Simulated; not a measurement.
Runs of the program on BaPbO3. It takes space group Pm-3m (No. 221, cubic). The conventional cell has a = 4.362 Å, b = 4.362 Å, c = 4.362 Å, α = 90.00°, β = 90.00°, γ = 90.00°. Pb (site symmetry m-3m) has 6 O at 2.18 Å as nearest neighbours. Around Ba (site symmetry m-3m) lie 12 O at 3.08 Å. O (site symmetry 4/mmm) has 2 Pb at 2.18 Å as nearest neighbours. The cell comes from a database or a generator and needn't be the stable form of this composition.

| level | gap on the mesh (eV) | pressure (GPa) | relaxed volume (Å³/atom) |
| --- | --- | --- | --- |
| PBEsol+D4 | none | 0.0 | (a) |
| PBEsol | none | 0.0 | 15.70 |
| PBEsol+D3(BJ) | none | 0.0 | 15.36 |
| PBEsol+D3(BJ)-ATM | none | 0.0 | 15.40 |

Alike in all rows: task relaxation of cell and atoms; potentials or basis built-in PAW; no spin polarisation; cell relaxed; k mesh 6 × 6 × 6; cutoff (eV) 420; smearing fermi-dirac 0.05 eV.

**Question.** Estimate the missing entries.

**Answer.** (a) 15.51.

Caveats: the plane-wave basis is chosen anew once the cell has moved, so the energies of steps on either side of that aren't comparable; the PAW data sets come from PBE, with cores solved anew for the run's functional, which leaves a small shift of forces and pressure; pairwise dispersion overbinds metals, which lowers pressure and volume (some runs).

A k mesh can miss the band edges, and the runs leave out spin-orbit coupling on Ba, Pb.

A gap of «none» marks a metal or a gap under the smearing width.

Timing: 4 timed runs behind this (inputs of 5 atoms) needed 4.2 to 5.2 s of wall time each, on 2 threads of AMD EPYC 9R45 (Zen 5). Among them: PBEsol cell relaxation, 4.2 s; PBEsol+D3(BJ) cell relaxation, 4.5 s; PBEsol+D4 cell relaxation, 5.2 s. Each time covers all that its run computed. The hosts were shared, so the times are rough. The program was a development build.
